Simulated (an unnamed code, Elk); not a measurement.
# unnamed-code LAPW against Elk on Cd

```xyz
2
Lattice="2.9789 0.0000 0.0000 -1.4894 2.5798 0.0000 0.0000 0.0000 5.6177" Properties=species:S:1:pos:R:3 pbc="T T T"
Cd    0.0000    1.7199    1.4044
Cd    1.4894    0.8599    4.2132
```

Atom numbers follow the list: Cd1, Cd2.

Conventional cell: a = 2.979 Å, b = 2.979 Å, c = 5.618 Å, α = 90.00°, β = 90.00°, γ = 120.00°. Cd (atom 1) has 12 Cd at 2.98 to 3.29 Å as nearest neighbours.

The cell is COD entry 9008490, as deposited and not checked against the literature; nothing was relaxed.

Levels of theory: DFT, PBE, all-electron LAPW, scalar-relativistic (unnamed code); DFT, PBE, all-electron APW+lo, Dirac cores, scalar-relativistic bands (Elk 11.2.3 with local patches).

For LAPW: a Γ-centred 16×16×7 k mesh, Fermi–Dirac smearing of 0.05 eV, basis error target 1 meV/atom, no spin polarisation. Elk uses a Γ-centred 13×13×6 k mesh, Fermi–Dirac smearing of 0.0816 eV, R·Kmax = 8 on the mean sphere radius, lmax = 10.

Levels are in eV from the Fermi level of each run, named by the unnamed code's filling and matched by band index.

Q: Give the gap or its absence and band levels at some symmetry points as each program finds them.

A: Gap: none: bands cross the Fermi level, a metal.
```json
{"quantity": "third level below zero at Γ (0.000, 0.000, 0.000)", "unnamed code": "-8.509", "Elk": "-8.454", "difference": "+0.055"}
{"quantity": "highest filled level at Γ (0.000, 0.000, 0.000)", "unnamed code": "-3.050", "Elk": "-3.012", "difference": "+0.038"}
{"quantity": "third level below zero at L (0.500, 0.000, 0.500)", "unnamed code": "-8.232", "Elk": "-8.174", "difference": "+0.058"}
{"quantity": "highest filled level at L (0.500, 0.000, 0.500)", "unnamed code": "-1.566", "Elk": "-1.535", "difference": "+0.031"}
{"quantity": "lowest empty level at L (0.500, 0.000, 0.500)", "unnamed code": "0.062", "Elk": "0.097", "difference": "+0.035"}
{"quantity": "third level below zero at M (0.500, 0.000, 0.000)", "unnamed code": "-8.222", "Elk": "-8.165", "difference": "+0.057"}
{"quantity": "highest filled level at M (0.500, 0.000, 0.000)", "unnamed code": "-1.865", "Elk": "-1.832", "difference": "+0.033"}
{"quantity": "lowest empty level at M (0.500, 0.000, 0.000)", "unnamed code": "1.940", "Elk": "1.979", "difference": "+0.039"}
```

Q: How closely do the listed levels (all under 8 eV) agree, and where least?

A: On average within 43 meV; the largest difference is 58 meV, for the third level below zero at L (0.500, 0.000, 0.500). Mesh, smearing or basis can differ between the runs, so the differences give a measure of numerical error and don't rank the programs.

Wall time with 2 atoms in the input: unnamed code, 33 s on one thread of Arm Neoverse V1. Time covers all that its run computed. The hosts were shared, and the unnamed code was a development build.
